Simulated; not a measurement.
Write the native input for the program that does the following.

| Item | Value |
| --- | --- |
| Task | relaxation of cell and atoms |
| Functional | PBEsol |
| Potentials or basis | all-electron LAPW, scalar-relativistic |
| Basis error allowed | 0.002 eV/atom |
| k mesh | 12 × 12 × 12 |
| Occupations | fermi-dirac, width 0.05 eV |
| Spin | no spin polarisation |

MoPt2:

```
Pt Mo
1.0
    -1.37400    1.95750    4.11900
     1.37400   -1.95750    4.11900
     1.37400    1.95750   -4.11900
Pt Mo
2 1
Direct
  0.35300 0.35300 0.00000
  0.64700 0.64700 0.00000
  0.00000 0.00000 0.00000
```

One way to write it, as run:

input.yaml

```yaml
crystal:
  lattice:
    - [-1.374, 1.9575, 4.119]
    - [1.374, -1.9575, 4.119]
    - [1.374, 1.9575, -4.119]
  atoms:
    - { symbol: Pt, position: [0.353, 0.353, 0.0] }
    - { symbol: Pt, position: [0.647, 0.647, 0.0] }
    - { symbol: Mo, position: [0.0, 0.0, 0.0] }
kpoints:
  mp_grid: { grid: [12, 12, 12] }
scf:
  occupations: { method: fermi_dirac, width: 0.05 }
hamiltonian:
  xc: pbesol
  pseudopotentials: { kind: all_electron, lapw: { basis_error: 0.002 } }
output:
  forces: true
  stress: true
relax:
  f_tol: 0.02
  max_steps: 60
  cell: {}
```

Potentials or basis: all-electron LAPW, scalar-relativistic.

The run is started by

```console
$ dft run input.yaml --threads 2 --pin off --max-ram 8192MiB --backend cpu --events-out ev --progress --plain --runs-dir out
```

Results of the run:

The relaxed volume is 14.87 Å³/atom. The relaxed cell is a = 4.777 Å, b = 4.777 Å, c = 4.777 Å, α = 146.52°, β = 131.51°, γ = 60.21°, the space group after relaxing (to 0.05 Å) is Immm (No. 71) and the energy gained by relaxing is 197.7 meV/atom. The ionic steps are 7 and the pressure after relaxing is 0.0 GPa.

Wall time 13 min on 2 threads of Arm Neoverse V2 (shared host), peak memory 2.2 GiB.
